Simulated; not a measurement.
## SnAu: a faulty run and its cure

Someone meant to compute SnAu with r2SCAN, plane waves and PAW and wrote this input.

```yaml
crystal:
  lattice:
    - [4.3139984447, 0.0, 0.0]
    - [-2.1569992223, 3.736032245, 0.0]
    - [0.0, 0.0, 5.512]
  atoms:
    - { symbol: Sn, position: [0.3333333333, 0.6666666667, 0.25] }
    - { symbol: Sn, position: [0.6666666667, 0.3333333333, 0.75] }
    - { symbol: Au, position: [0.0, 0.0, 0.0] }
    - { symbol: Au, position: [0.0, 0.0, 0.5] }
basis:
  ecutwfc: 500
kpoints:
  mp_grid: { grid: [12, 12, 8] }
hamiltonian:
  xc: r2scan
scf:
  occupations: { method: gaussian, width: 0.1 }
  max_iter: 1
output:
  forces: true
  stress: true
  eigenvalues: true
```

Command:

```bash
dft run input.yaml --threads 1 --pin off --max-ram 2560MiB --backend cpu --events-out ev --progress --plain --runs-dir out
```

Output, shortened (HF is the Harris–Foulkes energy, dr2 the density residual in eV):

```text
Pseudopotential: Sn, paw, valence charge 14, recommended cutoff 500 eV (meta_gga)
Pseudopotential: Au, paw, valence charge 19, recommended cutoff 500 eV (meta_gga)
Crystal: 4 atoms, lattice volume = 88.838 Å³
Basis set: ecut = 500 eV, 2247 PW (Γ), exchange–correlation on 128×128×180 points (64 copies of the dense FFT grid, shifted against one another)
Bands: 40, of which v1, the nominal top of the filled ones, is band 33 counted from 1 (32 counted from 0)
Symmetry: 24 space group operations
Space group: P63/mmc (ITA 194), of the structure as read, at distance tolerance 4.5e-5 Å
k-points: 95 of 1152
PAW frozen core: Sn, regenerated for the run's functional (the file was generated under x = pbe(κ = 0.804, μ = 0.2195), c = pbe(β = 0.0667))
PAW frozen core: Au, regenerated for the run's functional (the file was generated under x = pbe(κ = 0.804, μ = 0.2195), c = pbe(β = 0.0667))
Initial density: superposition of atomic densities, corrected by the library's trained network
SCF iter   1: HF=-38404.780273 eV  Δρ=9.15e-3  dr2=9.52e-2  dr2_τ=2.39e-2
Error: did not converge after 1 iterations: dr2 = 9.52e-2 (threshold 1.00e-7), under the density mixer `msr1`, which `scf.mixing.algorithm: auto` chose by the deck's other keys (type `scf.mixing.algorithm: msr1` to keep it); raise `scf.max_iter`, which need not help a stalled SCF …
```

Question: What is the cause?
A. A cutoff meant in rydberg typed as eV
B. A total moment locked at a wrong value
C. Too few SCF iterations allowed
D. A relaxation cut at too few steps
E. Starting moments far too small

Answer: C. The limit came before the density residual met its threshold. The cure is a higher or no limit.

Fix:

```diff
 scf:
-  max_iter: 1
```

Result of the mended run: a pressure of 3.44 GPa, no gap.

The mended run took 43 s on 1 thread of Intel(R) Xeon(R) Platinum 8259CL CPU @ 2.50GHz (Skylake/Cascade Lake), on a shared host, peak memory 0.79 GiB.